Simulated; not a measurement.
# BaMn2As2 (I4/mmm): notebook

The runs below take BaMn2As2 through single point, equation of state, with LDA.

Program: an electronic-structure code. These are calculated values, not measurements. Logs are shortened: lines on timing, memory, paths and dates and some standing lists are left out, and cuts for length are marked.

### 1 Starting point

Symmetry: I4/mmm, No. 139, tetragonal system. The conventional cell has a = 4.264 Å, b = 4.264 Å, c = 13.381 Å, α = 90.00°, β = 90.00°, γ = 90.00°. Ba (site symmetry 4/mmm) is surrounded by 8 As at 3.54 Å and 8 Mn at 3.97 Å. As (site symmetry 4mm) is surrounded by 4 Mn at 2.61 Å. Mn (site symmetry -4m2) is surrounded by 4 As at 2.61 Å.

The cell is a database's computed one.

### 2 Single point, LDA, collinear spin, ferromagnetic start, 22.87 Å³/atom (volume scaled by 0.94)

Contents of input.yaml:

```yaml
crystal:
  lattice:
    - [-2.0883206095, 2.0883206095, 6.5539066803]
    - [2.0883206095, -2.0883206095, 6.5539066803]
    - [2.0883206095, 2.0883206095, -6.5539066803]
  atoms:
    - { symbol: Ba, position: [0.0, 0.0, 0.0] }
    - { symbol: As, position: [0.36192328, 0.36192328, 0.0] }
    - { symbol: As, position: [0.63807672, 0.63807672, 0.0] }
    - { symbol: Mn, position: [0.25, 0.75, 0.5], spin: 4.0 }
    - { symbol: Mn, position: [0.75, 0.25, 0.5], spin: 4.0 }
kpoints:
  mp_grid: { grid: [9, 9, 9] }
scf:
  occupations: { method: fermi_dirac, width: 0.05 }
hamiltonian:
  xc: lda
  pseudopotentials: { kind: all_electron, lapw: { basis_error: 0.002 } }
magnetization:
  spin_polarized: true
output:
  forces: true
  stress: true
  eigenvalues: true
```

Potentials or basis: all-electron LAPW, scalar-relativistic.

On the command line:

```console
$ dft run input.yaml --threads 4 --pin off --max-ram 14336MiB --backend cpu --events-out ev --progress --plain --runs-dir out
```

Log:

```text
Warning: RAYON_NUM_THREADS=4 ignored (pool sized by the plan → 4); use --threads N
LAPW: plane waves up to 8.249 Å⁻¹, error target 2.0e-3 eV per atom; small_component_spin mean_spin; Mn in spheres of 1.285 Å, 15 of its electrons in bands, Dirac shells []; As in spheres of 1.267 Å, 23 of its electrons in bands, Dirac shells []; Ba in spheres of 1.287 Å, 28 of its electrons in bands, Dirac shells [] (how accurate: hamiltonian.pseudopotentials.lapw.basis_error, Limitations)
Engine: dft, aarch64-unknown-linux-gnu
Pseudopotentials: kind: all_electron
Pseudopotential: Ba, LAPW, valence charge 28, lapw/all_electron/scalar/gaussian/Ba, Koelling and Harmon's equation, gaussian nucleus
Pseudopotential: As, LAPW, valence charge 23, lapw/all_electron/scalar/gaussian/As, Koelling and Harmon's equation, gaussian nucleus
Pseudopotential: Mn, LAPW, valence charge 15, lapw/all_electron/scalar/gaussian/Mn, Koelling and Harmon's equation, gaussian nucleus
Functional definition: SPW92
  exchange = slater_x
  correlation = pw_c
Crystal: 5 atoms, lattice volume = 114.329 Å³
Basis set: ecut = 259.2807365379564 eV, 1117 PW (Γ), FFT grids on a1+a3, a2+a3, a3, exchange–correlation at level 2
Bands: 68, of which v1, the nominal top of the filled ones, is band 52 counted from 1 (51 counted from 0)
Symmetry: 16 space group operations
Space group: I4/mmm (ITA 139), of the structure as read, at distance tolerance 4.9e-5 Å
Magnetic group: BNS 139.531 (UNI 1191), of the structure as read, at distance tolerance 4.9e-5 Å
k-points: 75 of 729
Non-local potential: Ba, projectors of the file, none
Non-local potential: As, projectors of the file, none
Non-local potential: Mn, projectors of the file, none
Initial density: superposition of atomic densities (chi_scale 0.1, normalization cell, long waves kept (reshape's long-wave potential 0.07 eV rms))
Starting moments: Σ|m| = 8 μB on 2 of 5 sites
Initial wavefunctions: plane waves of lowest kinetic energy (no species holds an atomic orbital)
Functional: x = slater, c = lda
iter 1 solved again at ethr=1.54e-3 eV; its pass at ethr=1.00e-1 eV (dr2=1.60e0 eV) is discarded
SCF iter   1: F=—  HF=-407028.902613 eV  |F-HF|=—  |Δ(HF+E_count)|=         —  Δρ=1.79e-2 (↑8.92e-3 ↓1.79e-2)  dr2=1.60e0  dr2_m=1.28e-1  M=6.697 μB ∫|m|=7.042 μB  β_m=0.30  ethr=1.54e-3  ⟨swp⟩=2.0  Hψ=65055  notcnv=0
Mixer restart at iter 1: flushing history
preconditioner: auto → Kerker (q_TF=auto, 2.686 Å⁻¹)  [metal: Δε(μ)=0.005 eV  Ē_g=9.469 eV  σ=0.050 eV  W_gap=0.02  n_scr=32 (ndim 8)  ℏωp=19.6 eV  f_vac=0.000  D(μ)=5.21/eV (n_scr^D=48)]
spin=Collinear: Kerker preconditioning applied to the charge; magnetization (m = ρ↑ − ρ↓) channel mixes plain (no charge-response kernel on spin).
SCF iter   2: F=—  HF=-407028.894238 eV  |F-HF|=—  |Δ(HF+E_count)|=   8.37e-3  Δρ=1.40e-2 (↑8.95e-3 ↓1.40e-2)  dr2=9.95e-1  dr2_m=9.17e-2  M=6.533 μB ∫|m|=6.913 μB  β_m=0.65  ethr=1.54e-3  ⟨swp⟩=2.1  Hψ=31195  notcnv=0
SCF iter   3: F=—  HF=-407028.868541 eV  |F-HF|=—  |Δ(HF+E_count)|=   2.57e-2  Δρ=7.18e-3 (↑5.08e-3 ↓7.18e-3)  dr2=8.88e-1  dr2_m=2.53e-3  M=6.415 μB ∫|m|=6.866 μB  β_m=0.57  ethr=9.56e-4  ⟨swp⟩=2.1  Hψ=31207  notcnv=0
SCF iter   4: F=—  HF=-407028.680073 eV  |F-HF|=—  |Δ(HF+E_count)|=   1.88e-1  Δρ=2.15e-3 (↑2.15e-3 ↓1.65e-3)  dr2=1.11e-1  dr2_m=2.60e-4  M=6.194 μB ∫|m|=6.688 μB  β_m=0.78  ethr=8.54e-4  ⟨swp⟩=2.5  Hψ=29693  notcnv=0
SCF iter   5: F=—  HF=-407028.677678 eV  |F-HF|=—  |Δ(HF+E_count)|=         —  Δρ=2.04e-3 (↑2.04e-3 ↓1.03e-3)  dr2=4.27e-2  dr2_m=1.31e-3  M=6.311 μB ∫|m|=6.794 μB  β_m=0.78  ethr=1.07e-4  ⟨swp⟩=2.0  Hψ=29272  notcnv=0  defer=1
Mixer restart at iter 5: flushing history
the basis was enlarged: its passes take 584.6 KiB over the memory plan, 4 of 4 planned eigensolver slots
SCF iter   6: F=—  HF=-407028.671716 eV  |F-HF|=—  |Δ(HF+E_count)|=   5.96e-3  Δρ=1.35e-3 (↑1.35e-3 ↓7.24e-4)  dr2=6.22e-3  dr2_m=3.10e-4  M=6.238 μB ∫|m|=6.731 μB  β_m=0.55  ethr=4.11e-5  ⟨swp⟩=3.0  Hψ=31306  notcnv=0
SCF iter   7: F=—  HF=-407028.661375 eV  |F-HF|=—  |Δ(HF+E_count)|=   1.03e-2  Δρ=1.05e-3 (↑1.05e-3 ↓5.89e-4)  dr2=1.31e-2  dr2_m=3.42e-4  M=6.321 μB ∫|m|=6.805 μB  β_m=0.62  ethr=5.98e-6  ⟨swp⟩=3.0  Hψ=30416  notcnv=0
SCF iter   8: F=—  HF=-407028.660321 eV  |F-HF|=—  |Δ(HF+E_count)|=   1.05e-3  Δρ=5.67e-4 (↑5.67e-4 ↓5.14e-4)  dr2=3.88e-3  dr2_m=1.42e-4  M=6.344 μB ∫|m|=6.825 μB  β_m=0.26  ethr=5.98e-6  ⟨swp⟩=2.0  Hψ=28963  notcnv=0
SCF iter   9: F=—  HF=-407028.658796 eV  |F-HF|=—  |Δ(HF+E_count)|=   1.53e-3  Δρ=3.21e-4 (↑2.89e-4 ↓3.21e-4)  dr2=9.22e-4  dr2_m=4.67e-5  M=6.361 μB ∫|m|=6.841 μB  β_m=0.79  ethr=3.73e-6  ⟨swp⟩=2.0  Hψ=28965  notcnv=0
iter 10 solved again at ethr=1.35e-8 eV; its pass at ethr=8.86e-7 eV (dr2=1.40e-5 eV) is discarded
SCF iter  10: F=—  HF=-407028.658668 eV  |F-HF|=—  |Δ(HF+E_count)|=   1.28e-4  Δρ=3.53e-5 (↑3.53e-5 ↓3.40e-5)  dr2=1.40e-5  dr2_m=1.36e-8  M=6.390 μB ∫|m|=6.867 μB  β_m=0.71  ethr=1.35e-8  ⟨swp⟩=2.0  Hψ=49236  notcnv=0
SCF iter  11: F=—  HF=-407028.658655 eV  |F-HF|=—  |Δ(HF+E_count)|=   1.32e-5  Δρ=2.32e-5 (↑2.32e-5 ↓2.28e-5)  dr2=6.17e-6  dr2_m=5.69e-9  M=6.389 μB ∫|m|=6.866 μB  β_m=0.74  ethr=1.35e-8  ⟨swp⟩=2.0  Hψ=28972  notcnv=0
SCF iter  12: F=—  HF=-407028.658654 eV  |F-HF|=—  |Δ(HF+E_count)|=   6.55e-7  Δρ=1.76e-5 (↑1.76e-5 ↓1.52e-5)  dr2=3.03e-6  dr2_m=3.13e-8  M=6.388 μB ∫|m|=6.865 μB  β_m=0.87  ethr=5.94e-9  ⟨swp⟩=2.0  Hψ=28965  notcnv=0
SCF iter  13: F=—  HF=-407028.658653 eV  |F-HF|=—  |Δ(HF+E_count)|=   6.26e-7  Δρ=8.91e-6 (↑8.91e-6 ↓6.79e-6)  dr2=6.56e-7  dr2_m=7.53e-9  M=6.388 μB ∫|m|=6.865 μB  β_m=0.87  ethr=2.91e-9  ⟨swp⟩=2.0  Hψ=28967  notcnv=0
SCF iter  14: F=—  HF=-407028.658653 eV  |F-HF|=—  |Δ(HF+E_count)|=   2.13e-7  Δρ=2.00e-6 (↑2.00e-6 ↓1.85e-6)  dr2=2.95e-8  dr2_m=1.36e-9  M=6.388 μB ∫|m|=6.865 μB  β_m=0.94  ethr=6.31e-10  ⟨swp⟩=2.1  Hψ=28973  notcnv=0
SCF iter  15: F=-407028.658653 eV  HF=-407028.658653 eV  |F-HF|=1.34e-9  |Δ(HF+E_count)|=   1.25e-8  Δρ=4.65e-7 (↑4.65e-7 ↓4.34e-7)  dr2=1.91e-9  dr2_m=6.11e-12  M=6.388 μB ∫|m|=6.865 μB  ethr=2.84e-11  ⟨swp⟩=2.1  Hψ=28976  notcnv=0
SCF 1 converged in 15 iterations: F = -407028.658653 eV  dr2 = 1.91e-9
the search or the solves at the SCF's close seem to have found levels that the self-consistency loop had missed (the run counts 1). By its estimate they hold under 1e-12 electrons; where the run keeps them, the occupations were computed again with them
WARN: an SCF from antiferromagnetic starting moments (0.00, 0.00, 0.00, -4.00, 4.00 Bohr magnetons, atom by atom) was not made, by what the run has read of turns of its moments that order reads lower: the deck asks for what bars it, or types moments that do (magnetization.spin_polarized, in the input reference, names some of the keys), or the run goes by scf.lower_state_search: light, the default, which as a rule tries one only behind a close that has lost an order of both signs, or on which an open d or half-filled 4f shell of a PAW file has lost a moment that was set nearer to Hund's than to what is left; or, under a Hubbard U, one that names an f shell that the input leaves bare beside given moments, or a larger moment for a shell of low spin that is given one. standard, with a start from the atoms, tries one behind each close (in a relaxation, ahead of its steps or at their end). To set out from that order, type those moments (crystal.atoms[].spin; where shells were raised to Hund's moment, beside crystal.symmetry.detect: false) under scf.lower_state_search: light. The bands of the close that named these starting moments, or of the one ahead of a search that led to it (under cold or Methfessel-Paxton smearing those of the Gaussian ahead of it) read a cost of -597.62 meV for the turn to them, carried on from a small turn (-597.62 by the pairs of d shells alone)
SCF converged after 15 iterations
Magnetization: 6.3879 μB (55.1939 up, 48.8061 down)
Absolute magnetization: 6.8652 μB (∫|ρ↑−ρ↓|)
Spin contamination: 0.2358 ħ² per cell (⟨S²⟩ above its minimum at these occupations)
Per-site moments (μB) at R_I (Å): [(0.008007182117715672, 1.2871143543253392), (-0.0859053480015195, 1.2670863292342613), (-0.0859053480015195, 1.2670863292342613), (3.1474585135919284, 1.2850452482762282), (3.1474585135919284, 1.2850452482762282)]
Free energy (F): -407028.658653 eV
Harris-Foulkes:  -407028.658653 eV  (|F-HF|=1.34e-9)
Internal energy: -407028.612560 eV  (E = F + TS)
E sigma→0 (E₀):  -407028.635607 eV
Entropy (-TS):   -0.046093 eV (-9.219 meV/atom)
Fermi energy:    12.036974 eV
--- Per-component energies (eV) ---
  E_band       = -5197.136089
  E_kinetic    = 424906.300189
  E_xc         = -12348.831728
  E_electrostatic = -819586.081020  (all electrons and nuclei)
  E_smearing   = -0.046093  (= −TS)
  E_closure    = 0.000000  (closes the sum)
  E_atoms      = -406992.871471  (free atoms, spherical and without spin; not in F)
  Σ components = -407028.658653   (vs F -407028.658653, Δ=0.00e0)
  Basis errors (estimates in eV, not in F): energy 7.9e-4 per atom: plane waves 7.4e-4 (4.4e-4 summed), levels above the bands 2.5e-60, relativity 6.5e-9, radial functions 5.4e-5, core shells 7.3e-9; eigenvalues (radial functions only) 7.2e-6; not estimated: angular momenta, meshes, grids; target (lapw.basis_error) 2.0e-3; muffin-tin radii Mn 1.285 Å, As 1.267 Å, Ba 1.287 Å
--- Forces (eV/Å), atoms counted from 1 ---
  atom   1  Ba    -0.00000000     0.00000000    -0.00000000
  atom   2  As    -0.00000000     0.00000000    -1.24046989
  atom   3  As     0.00000000     0.00000000     1.24046989
  atom   4  Mn     0.00000000    -0.00000000     0.00000000
  atom   5  Mn     0.00000000    -0.00000000     0.00000000
  max |Σ_I F_I| component: 2.22e-16 eV/Å
--- Stress (GPa, compression-positive) ---
      -10.073304       0.000000      -0.000000
        0.000000     -10.073304       0.000000
       -0.000000       0.000000      -8.894478
  P = ⅓ Tr σ = -9.6804 GPa (-96.804 kbar)
--- Band table (eV; the first three rows and the last of 150) ---
  k-point 0 ↑: bands = ["-225.1133", "-171.8950", "-171.8950", "-162.5011", "-162.5011", "-162.4828", "-115.8220", "-115.8220", "-115.8025", "-115.8025", "-115.8025", "-115.8025", "-71.6373", "-71.6326", "-71.6192", "-71.6192", "-71.6149", "-67.8505", "-67.8396", "-37.1157", "-37.1031", "-36.9163", "-36.9163", "-36.8562", "-36.8562", "-23.3689", "-23.3689", "-23.3684", "-23.3684", "-23.3635", "-23.3615", "-23.3553", "-23.3544", "-23.3448", "-23.3444", "-15.9739", "-1.3374", "-1.0022", "-1.0022", "0.3240", "1.7532", "6.9247", "8.4895", "8.4965", "8.4965", "9.2068", "9.3858", "9.3858", "10.0612", "10.1182", "10.8292", "11.0024", "11.0024", "11.5134", "12.3934", "13.3039", "13.3039", "13.6518", "13.7492", "15.6003", "15.7356", "15.8300", "16.6231", "16.9176", "16.9176", "18.9146", "18.9146", "19.1019"]
[... 3 lines left out ...]
```

Wall time 80 s (4 threads of Arm Neoverse V2, shared host); peak memory 1.7 GiB.

Results:

- Free energy: -407028.6587 eV
- Pressure: -9.7 GPa
- Largest force: 1.240 eV/Å
- Band gap on the k mesh: none (metal or under the smearing width)
- Net moment: 6.39 μB per cell
- Absolute moment: 6.87 μB per cell
- Site moments: Ba +0.01; As -0.09; Mn +3.15 μB

Caveat: the magnetic or orbital state may not be the lowest; only a ferromagnetic start was run, and an antiferromagnetic order may lie lower in energy; forces of over 1 eV/Å show positions far from the minimum, so gaps and moduli don't describe the material at rest.

### 3 Single point, LDA, collinear spin, ferromagnetic start, 23.35 Å³/atom (volume scaled by 0.96)

input.yaml: that of step 2 with these lines changed.

```diff
@@ -2,5 +2,5 @@
   lattice:
-    - [-2.0883206095, 2.0883206095, 6.5539066803]
-    - [2.0883206095, -2.0883206095, 6.5539066803]
-    - [2.0883206095, 2.0883206095, -6.5539066803]
+    - [-2.1030275772, 2.1030275772, 6.6000624734]
+    - [2.1030275772, -2.1030275772, 6.6000624734]
+    - [2.1030275772, 2.1030275772, -6.6000624734]
   atoms:
```

Potentials or basis: all-electron LAPW, scalar-relativistic.

On the command line:

```console
$ dft run input.yaml --threads 4 --pin off --max-ram 14336MiB --backend cpu --events-out ev --progress --plain --runs-dir out
```

Wall time 76 s (4 threads of Arm Neoverse V2, shared host); peak memory 1.7 GiB.

Results (log left out):

```
Free energy            : -407028.5118 eV
Pressure               : -9.7 GPa
Largest force          : 1.183 eV/Å
Band gap on the k mesh : none (metal or under the smearing width)
Net moment             : 6.79 μB per cell
Absolute moment        : 7.22 μB per cell
Site moments           : Ba +0.01; As -0.08; Mn +3.31 μB
```

Caveat: the magnetic or orbital state may not be the lowest; only a ferromagnetic start was run, and an antiferromagnetic order may lie lower in energy; forces of over 1 eV/Å show positions far from the minimum, so gaps and moduli don't describe the material at rest.

### 4 Single point, LDA, collinear spin, ferromagnetic start, 23.84 Å³/atom (volume scaled by 0.98)

input.yaml: that of step 3 with these lines changed.

```diff
@@ -2,5 +2,5 @@
   lattice:
-    - [-2.1030275772, 2.1030275772, 6.6000624734]
-    - [2.1030275772, -2.1030275772, 6.6000624734]
-    - [2.1030275772, 2.1030275772, -6.6000624734]
+    - [-2.117531674, 2.117531674, 6.645581584]
+    - [2.117531674, -2.117531674, 6.645581584]
+    - [2.117531674, 2.117531674, -6.645581584]
   atoms:
```

On the command line:

```console
$ dft run input.yaml --threads 4 --pin off --max-ram 14336MiB --backend cpu --events-out ev --progress --plain --runs-dir out
```

It took 77 s on 4 threads of Arm Neoverse V2, shared host; peak memory 1.7 GiB.

Results (log left out):

```yaml
Free_energy: -407028.3642 eV
Pressure: -9.8 GPa
Largest_force: 1.145 eV/Å
Band_gap_on_the_k_mesh: none (metal or under the smearing width)
Net_moment: 7.11 μB per cell
Absolute_moment: 7.50 μB per cell
Site_moments: Ba +0.02; As -0.07; Mn +3.44 μB
```

Caveat: the magnetic or orbital state may not be the lowest; only a ferromagnetic start was run, and an antiferromagnetic order may lie lower in energy; forces of over 1 eV/Å show positions far from the minimum, so gaps and moduli don't describe the material at rest.

### 5 Single point, LDA, collinear spin, ferromagnetic start, 24.33 Å³/atom

input.yaml: that of step 4 with these lines changed.

```diff
@@ -2,5 +2,5 @@
   lattice:
-    - [-2.117531674, 2.117531674, 6.645581584]
-    - [2.117531674, -2.117531674, 6.645581584]
-    - [2.117531674, 2.117531674, -6.645581584]
+    - [-2.1318397545, 2.1318397545, 6.6904855244]
+    - [2.1318397545, -2.1318397545, 6.6904855244]
+    - [2.1318397545, 2.1318397545, -6.6904855244]
   atoms:
```

On the command line:

```console
$ dft run input.yaml --threads 4 --pin off --max-ram 14336MiB --backend cpu --events-out ev --progress --plain --runs-dir out
```

Wall time 78 s (4 threads of Arm Neoverse V2, shared host); peak memory 1.7 GiB.

The run converged. Its results:

| Property | Result |
| --- | --- |
| Free energy | -407028.2142 eV |
| Pressure | -10.0 GPa |
| Largest force | 1.121 eV/Å |
| Band gap on the k mesh | none (metal or under the smearing width) |
| Net moment | 7.38 μB per cell |
| Absolute moment | 7.73 μB per cell |
| Site moments | Ba +0.02; As -0.06; Mn +3.55 μB |

Caveat: the magnetic or orbital state may not be the lowest; only a ferromagnetic start was run, and an antiferromagnetic order may lie lower in energy; forces of over 1 eV/Å show positions far from the minimum, so gaps and moduli don't describe the material at rest.

### 6 Single point, LDA, collinear spin, ferromagnetic start, 24.81 Å³/atom (volume scaled by 1.02)

input.yaml: that of step 5 with these lines changed.

```diff
@@ -2,5 +2,5 @@
   lattice:
-    - [-2.1318397545, 2.1318397545, 6.6904855244]
-    - [2.1318397545, -2.1318397545, 6.6904855244]
-    - [2.1318397545, 2.1318397545, -6.6904855244]
+    - [-2.14595831, 2.14595831, 6.7347946668]
+    - [2.14595831, -2.14595831, 6.7347946668]
+    - [2.14595831, 2.14595831, -6.7347946668]
   atoms:
```

Potentials or basis: all-electron LAPW, scalar-relativistic.

On the command line:

```console
$ dft run input.yaml --threads 4 --pin off --max-ram 14336MiB --backend cpu --events-out ev --progress --plain --runs-dir out
```

It took 73 s on 4 threads of Arm Neoverse V2, shared host; peak memory 1.6 GiB.

Results (log left out):

```yaml
Free_energy: -407028.0613 eV
Pressure: -10.2 GPa
Largest_force: 1.103 eV/Å
Band_gap_on_the_k_mesh: none (metal or under the smearing width)
Net_moment: 7.61 μB per cell
Absolute_moment: 7.93 μB per cell
Site_moments: Ba +0.02; As -0.06; Mn +3.64 μB
```

Caveat: the magnetic or orbital state may not be the lowest; only a ferromagnetic start was run, and an antiferromagnetic order may lie lower in energy; forces of over 1 eV/Å show positions far from the minimum, so gaps and moduli don't describe the material at rest.

### 7 Single point, LDA, collinear spin, ferromagnetic start, 25.30 Å³/atom (volume scaled by 1.04)

input.yaml: that of step 6 with these lines changed.

```diff
@@ -2,5 +2,5 @@
   lattice:
-    - [-2.14595831, 2.14595831, 6.7347946668]
-    - [2.14595831, -2.14595831, 6.7347946668]
-    - [2.14595831, 2.14595831, -6.7347946668]
+    - [-2.1598934947, 2.1598934947, 6.7785283252]
+    - [2.1598934947, -2.1598934947, 6.7785283252]
+    - [2.1598934947, 2.1598934947, -6.7785283252]
   atoms:
```

On the command line:

```console
$ dft run input.yaml --threads 4 --pin off --max-ram 14336MiB --backend cpu --events-out ev --progress --plain --runs-dir out
```

Wall time 74 s (4 threads of Arm Neoverse V2, shared host); peak memory 1.6 GiB.

The run converged. Its results:

```
Free energy            : -407027.9055 eV
Pressure               : -10.4 GPa
Largest force          : 1.087 eV/Å
Band gap on the k mesh : none (metal or under the smearing width)
Net moment             : 7.81 μB per cell
Absolute moment        : 8.11 μB per cell
Site moments           : Ba +0.03; As -0.05; Mn +3.72 μB
```

Caveat: the magnetic or orbital state may not be the lowest; only a ferromagnetic start was run, and an antiferromagnetic order may lie lower in energy; forces of over 1 eV/Å show positions far from the minimum, so gaps and moduli don't describe the material at rest.

### 8 Single point, LDA, collinear spin, ferromagnetic start, 25.78 Å³/atom (volume scaled by 1.06)

input.yaml: that of step 7 with these lines changed.

```diff
@@ -2,5 +2,5 @@
   lattice:
-    - [-2.1598934947, 2.1598934947, 6.7785283252]
-    - [2.1598934947, -2.1598934947, 6.7785283252]
-    - [2.1598934947, 2.1598934947, -6.7785283252]
+    - [-2.173651149, 2.173651149, 6.8217048289]
+    - [2.173651149, -2.173651149, 6.8217048289]
+    - [2.173651149, 2.173651149, -6.8217048289]
   atoms:
```

On the command line:

```console
$ dft run input.yaml --threads 4 --pin off --max-ram 14336MiB --backend cpu --events-out ev --progress --plain --runs-dir out
```

Run time: 73 s. Hardware: 4 threads of Arm Neoverse V2, shared host; peak memory 1.6 GiB.

It converged, with:

```yaml
Free_energy: -407027.7469 eV
Pressure: -10.5 GPa
Largest_force: 1.074 eV/Å
Band_gap_on_the_k_mesh: none (metal or under the smearing width)
Net_moment: 8.01 μB per cell
Absolute_moment: 8.27 μB per cell
Site_moments: Ba +0.03; As -0.05; Mn +3.79 μB
```

Caveat: the magnetic or orbital state may not be the lowest; only a ferromagnetic start was run, and an antiferromagnetic order may lie lower in energy; forces of over 1 eV/Å show positions far from the minimum, so gaps and moduli don't describe the material at rest.

### 9 Equation of state, LDA, collinear spin, ferromagnetic start

Potentials or basis: all-electron LAPW, scalar-relativistic.

No new run: the results of the series are fitted here.

Results:

* Equilibrium volume: outside the volumes run

Energy against volume, from the lowest point:
```csv
volume (Å³/atom),energy (meV/atom)
22.866,0.00
23.352,29.37
23.839,58.89
24.325,88.89
24.812,119.48
25.298,150.64
25.785,182.35
```

Caveat: the magnetic or orbital state may not be the lowest. Spin-orbit coupling is left out, which matters for the levels of Ba.
